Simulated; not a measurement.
Runs of the program on LaNiC2. Symmetry: Amm2, No. 38, orthorhombic system. Conventional cell: a = 3.997 Å, b = 4.539 Å, c = 6.119 Å, α = 90.00°, β = 90.00°, γ = 90.00°. La (site symmetry mm2) has 8 C at 2.80 to 2.83 Å and 6 Ni at 3.10 to 3.11 Å as nearest neighbours. Around Ni (site symmetry mm2) lie 4 C at 1.97 to 2.02 Å. C (site symmetry m) is surrounded by 1 C at 1.36 Å. The cell is a database's computed one.

```tsv
task	level	cell	k mesh	atoms under strain	gap on the mesh (eV)	pressure (GPa)	moment (μB)	relaxed volume (Å³/atom)
elastic constants	LDA	as given	5 × 5 × 5	relaxed	none	-7.2	0.00	-
relaxation of cell and atoms	PBEsol+D3(BJ)	relaxed	7 × 7 × 7	-	none	0.0	0.00	13.12
relaxation of cell and atoms	PBEsol+D4	relaxed	7 × 7 × 7	-	none	0.0	0.00	13.28
relaxation of cell and atoms	RPBE+D4	relaxed	7 × 7 × 7	-	-	0.0	0.00	(a)
relaxation of cell and atoms	RPBE+D3(BJ)	relaxed	7 × 7 × 7	-	-	0.0	0.00	(b)
```

Alike in all rows: potentials or basis built-in PAW; spin collinear, ferromagnetic start; cutoff (eV) 420; smearing fermi-dirac 0.05 eV.

Problem. Fill in the values left out.

Solution. (a) 13.66; (b) 11.92.

Caveats: the PAW data sets come from PBE, with cores solved anew for the run's functional, which leaves a small shift of forces and pressure; the plane-wave basis is chosen anew once the cell has moved, so the energies of steps on either side of that aren't comparable (some runs); the starting moments weren't kept (some runs); pairwise dispersion overbinds metals, which lowers pressure and volume (some runs); the cell is more than 3 GPa from zero pressure, which shifts response properties (some runs); elastic constants of metals need much finer meshes, so these are rough (some runs).

A k mesh can miss the band edges, and the runs leave out spin-orbit coupling on La.

A gap of «none» marks a metal or a gap under the smearing width.

Runs at the PBE level aren't shown here.

Wall times with 4 atoms in the input: RPBE+D4 cell relaxation, 48 s; LDA elastic-constant run, 48 s; RPBE+D3(BJ) cell relaxation, 53 s; PBEsol+D3(BJ) cell relaxation, 65 s; PBEsol+D4 cell relaxation, 68 s. They ran on 2 threads of various AMD EPYC and Intel Xeon processors. Launch command: `dft run input.yaml --threads 2 --pin off --max-ram 5632MiB --backend cpu --events-out ev --progress --plain --runs-dir out`. This isn't a like-for-like benchmark. The hosts were shared, and the program was a development build.
